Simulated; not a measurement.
**Does Li3TaO4 in I4/mmm form from Li2O and Ta2O5?**

Plane-wave DFT with scalar-relativistic PAW potentials, cutoff 420 eV, Γ-centred meshes chosen by cell and gap, Gaussian smearing with energies taken to zero width. Every cell was relaxed (cell and atoms) in a run of its own, within the symmetry of its start. Functional: PBEsol.

The ternary relaxed to I4/mmm, 8 atoms in the computed cell, a = 4.085 Å, c = 8.506 Å; sites (symmetry × multiplicity) Li -4m2 × 4 + 4/mmm × 2, Ta 4/mmm × 2, O 4mm × 4 + mmm. × 4.

Total energies hold large constants for each element; a whole number of eV per atom of each element is taken off below, which cancels in a balanced reaction.

```tsv
compound	lowest structure computed	structures tried	V (Å³/atom)	gap on mesh (eV)	E (eV per formula unit, common shift removed)
Li3TaO4	I4/mmm	1	8.87	1.57	-21.6098
Li2O	Fm-3m	1	8.01	4.88	-5.8808
Ta2O5	P2/m	2	13.77	2.16	-22.5646
```

Balance the reaction and work out its energy at 0 K.

The balance is 3/2 Li2O + 1/2 Ta2O5 → Li3TaO4. ΔE = -1.506 eV per formula unit, -188 meV/atom, and the volume changes by -15.7 %. The ternary lies below these binaries, so it can form from them; whether it is stable also hangs on other ternaries and on other oxidation states, which this balance leaves out. Against the elements it is bound by 2.50 eV/atom, 13 times the size of this reaction energy: most of the binding is already in the binaries, and stability is decided by the small rest. A lower form of a binary that wasn't tried would raise the value, and a lower form of the ternary would lower it.

Spin-orbit coupling is left out, which matters for the bands of heavy elements.

Cost: 6 timed runs behind this took 2.1 s to 2.4 min of wall time each (median 5.1 s), on 1 to 4 threads of various Arm Neoverse and Intel Xeon processors (where recorded). Launch command of the longest: `dft run input.yaml --threads 4 --pin off --max-ram 12288MiB --backend cpu --events-out ev --progress --plain --runs-dir out`. Some hosts were shared, so the times are rough. The program was a development build.
